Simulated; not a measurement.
# Cd2SeS under changes of volume

One of the cells (28.023 Å³/atom); the others are scaled copies at fixed shape and fractional positions:

```
CELL_PARAMETERS angstrom
4.29765 0.00000 0.00000
-2.14883 3.72188 0.00000
0.00000 0.00000 7.00787
ATOMIC_POSITIONS crystal
Cd 0.33333 0.66667 0.00964
Cd 0.00000 0.00000 0.49023
Se 0.33333 0.66667 0.62575
S 0.00000 0.00000 0.12238
```

The cell comes from a database or a generator and needn't be the stable form of this composition.

- Program: an electronic-structure code
- Functional: LDA
- Potentials or basis: all-electron LAPW, scalar-relativistic
- Cutoff: 246 eV (chosen from the basis error)
- Basis error allowed: 0.002 eV/atom
- k mesh: 7 × 7 × 4
- Occupations: fermi-dirac, width 0.05 eV
- Spin: no spin polarisation

```tsv
volume (Å³/atom)	energy over the lowest point (meV/atom)	pressure (GPa)	gap on the mesh (eV)	largest force (eV/Å)
26.342	0.00	-2.0	0.55	0.046
26.902	8.81	-3.0	0.50	0.036
27.463	21.11	-4.0	0.46	0.027
28.023	?	?	?	?
28.584	54.60	-5.5	0.37	0.034
29.144	75.11	-6.2	0.33	0.047
29.705	97.72	-6.7	0.29	0.058
```

Question: What does the run at 28.023 Å³/atom give?

Answer: Energy over the lowest point 36.49 meV/atom; pressure -4.8 GPa; gap on the mesh 0.41 eV; largest force 0.023 eV/Å.

Worked out: A Birch-Murnaghan fit of order 3 (a polynomial in V^(-2/3)) to the other rows has no minimum within the range. It gives 36.49 meV/atom at 28.023 Å³/atom, against the run's 36.49, and -dE/dV = -4.8 GPa, against -4.8. A straight line through the other rows of the gap, of slope -2.16 eV per unit of ln V (its deformation potential), gives 0.41 eV, against the run's 0.41.

Energies are extrapolated to zero smearing.

Spin-orbit coupling on Cd, Se is left out.

Time and hardware: 7 timed runs behind this (LDA single point; inputs of 4 atoms) took 36 to 38 s of wall time each (median 36 s), on 2 threads of Arm Neoverse V1. Launch command: `dft run input.yaml --threads 2 --pin off --max-ram 8192MiB --backend cpu --events-out ev --progress --plain --runs-dir out`. The hosts were shared, so the times are rough. The program was a development build.
